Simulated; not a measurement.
# Cs2Se: strain energy, fitted

Cs2Se, Fm-3m, a = 8.289 Å. The structure is a Materials Project entry; whether it is the stable form wasn't checked. The program: PBEsol, PAW, 420 eV, Γ-centred 6×6×2 mesh on 9 atoms, Gaussian smearing 0.02 eV; no spin polarisation. Series: equal strain along all axes, cell held, atoms relaxed; x is the strain in per cent. y is the free energy over the unstrained cell, V0 = 47.459 Å³/atom.

```
x (%) y (meV/atom)
 -4.5         43.61
 -3.0         18.38
 -1.5             ?
  0.0          0.00
  1.5          3.88
  3.0         14.78
  4.5         31.66
```

Task: Fit y = c2 x² + c3 x³ to the other rows, turn c2 into a modulus, and predict the missing energy.

Result: Least squares on the rows shown. y = 1.8557 x² − 0.065672 x³. In eV per unit strain² c2 is 18.56; the stiffness is B for this strain (E = 9/2 B V0 ε², shape held): 2 × 18.56 × 160.2 / (9 × 47.459) = 13.9 GPa. At x = -1.5 the fit asked for gives 4.40 meV/atom. The run gave 4.37 meV/atom, so the fit is 0.03 meV/atom too high, within the rms miss on the fitted rows (0.09 meV/atom).

Timing: 12 of the runs behind this (inputs of 9 atoms) took 25 s to 4.7 min of wall time each (median 35 s), on one thread (processor not recorded). Among them: PBEsol relaxation (6 runs), 25 to 31 s each; PBEsol single point, 39 s. Each time covers all that its run computed. The program was a development build.
